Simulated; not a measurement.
**LaSb under changes of volume**

One of the cells (34.170 Å³/atom); the others are scaled copies at fixed shape and fractional positions:

```
CELL_PARAMETERS angstrom
0.00000 3.24500 3.24500
3.24500 0.00000 3.24500
3.24500 3.24500 0.00000
ATOMIC_POSITIONS crystal
La 0.00000 0.00000 0.00000
Sb 0.50000 0.50000 0.50000
```

```yaml
Program: an electronic-structure code
Functional: LDA
Potentials_or_basis: all-electron LAPW, scalar-relativistic
Cutoff: 162 eV (chosen from the basis error)
Basis_error_allowed: 0.001 eV/atom
k_mesh: 7 × 7 × 7
Occupations: fermi-dirac, width 0.05 eV
Spin: no spin polarisation
```

```csv
volume (Å³/atom),energy over the lowest point (meV/atom),pressure (GPa)
32.120,3.00,1.4
32.803,0.00,0.0
33.487,2.50,-1.2
34.170,?,?
34.853,21.77,-3.3
35.537,37.55,-4.1
36.220,56.81,-4.9
```

Problem. What does the run at 34.170 Å³/atom give?

Solution. Energy over the lowest point 9.93 meV/atom; pressure -2.3 GPa.

Worked out: A Birch-Murnaghan fit of order 3 (a polynomial in V^(-2/3)) to the other rows has its minimum at 32.82 Å³/atom with B0 = V·E''(V) = 62 GPa and B' = 4.5. It gives 9.94 meV/atom at 34.170 Å³/atom, against the run's 9.93, and -dE/dV = -2.3 GPa, against -2.3.

Energies are extrapolated to zero smearing.

Cost: 7 timed runs behind this (LDA single point; inputs of 2 atoms) needed 8.1 to 9.9 s of wall time each (median 9.1 s), on 2 threads of AMD EPYC 7571. Launch command: `dft run input.yaml --threads 2 --pin off --max-ram 6144MiB --backend cpu --events-out ev --progress --plain --runs-dir out`. The hosts were shared, and the program was a development build.
